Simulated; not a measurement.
Defect calculation, host AlGaN$_{2}$

Theory: DFT PBE, scalar-relativistic, plane waves, PAW. (420 eV cutoff, 2×2×2 k-mesh, shifted by half a step, Gaussian smearing of 0.01 eV, collinear spin in charge +1, -1 alone)

Host crystal, relaxed:

```cif
data_structure
_symmetry_space_group_name_H-M 'P 1'
_symmetry_Int_Tables_number 1
_cell_length_a 3.1683
_cell_length_b 3.1683
_cell_length_c 4.4631
_cell_angle_alpha 90.000
_cell_angle_beta 90.000
_cell_angle_gamma 90.000
_cell_volume 44.80
loop_
_atom_site_label
_atom_site_type_symbol
_atom_site_fract_x
_atom_site_fract_y
_atom_site_fract_z
_atom_site_occupancy
Al1 Al 0.50000 0.50000 0.50000 1
Ga1 Ga 0.00000 0.00000 0.00000 1
N1 N 0.50000 0.00000 0.73827 1
N2 N 0.00000 0.50000 0.26173 1
```

Supercell of 32 atoms, rows in host cell vectors: -2 0 -1; 2 0 -1; 0 -2 1. Atoms relax at the host's cell, keeping the symmetry that the supercell leaves at the site. The cell is small, so energies carry finite-size errors of tenths of an eV. The host's Kohn–Sham gap is 2.65 eV. Atoms are taken from and returned to the elements' standard states. Charged cells are corrected for image charges with the computed static dielectric tensor (mean 9.6) and aligned with the host's potential at far atoms (alignment terms reach 0.65 eV; the program doubts the alignment in some charges, where it is up to 0.65 eV). No band-filling term is added, and the Fermi level counts from the host's valence band top.

The defect is a foreign atom on an Al site at (0.500, 0.500, 0.500) of the host cell.

| charge | E_f at the valence band top (eV) | over the neutral state (eV) | moment (μB) | largest move (Å) | atoms near the site |
| --- | --- | --- | --- | --- | --- |
| +1 | 4.05 | 0.56 | 1.00 | 0.21 | 4 N at 2.12 Å |
| 0 | 3.50 | 0.00 | 0.00 | 0.21 | 4 N at 2.11 Å |
| -1 | 7.32 | 3.82 | 0.50 | 0.22 | 4 N at 2.13 Å |

Among the charges computed the stable one is 0 at the valence band top and stays so across the gap. In charge +1, -1 the extra carrier would gain by moving to a band edge of the host, so it isn't bound in the gap. In charge +1, -1 the cell has partly filled bands: a level of the defect may be part filled, the carrier may sit in the host's bands, or levels may cross between the k points, so transitions that involve it are doubtful. Fractional moments come from partly filled bands of the small cell.

(1) Which element is it? Judge by the nearest distance in charge 0 and covalent radii.
A. Si
B. C
C. In
D. O
E. Be

Answers

(1) C. The nearest neighbour is N at 2.11 Å, and the summed covalent radii with N are 1.67 Å for Be, 1.47 Å for C, 2.13 Å for In, 1.37 Å for O, 1.82 Å for Si, so In fits best. Bonds can miss such sums by a tenth of an ångström or more.

Cost: 8 of the runs behind this needed 1.9 s to 2.2 min of wall time each (median 29 s), on 1 to 4 threads of Arm Neoverse N1 (where recorded). Among them: PBE single point, 12 s on 4 threads; PBE relaxation (3 runs), 81 s to 2.2 min each on 4 threads. Launch command of the longest: `dft run input.yaml --threads 4 --pin off --max-ram 6144MiB --backend cpu --events-out ev --progress --plain --runs-dir out`. The times give a sense of scale, and aren't a controlled comparison. Some machines were shared, and the program was a development build.
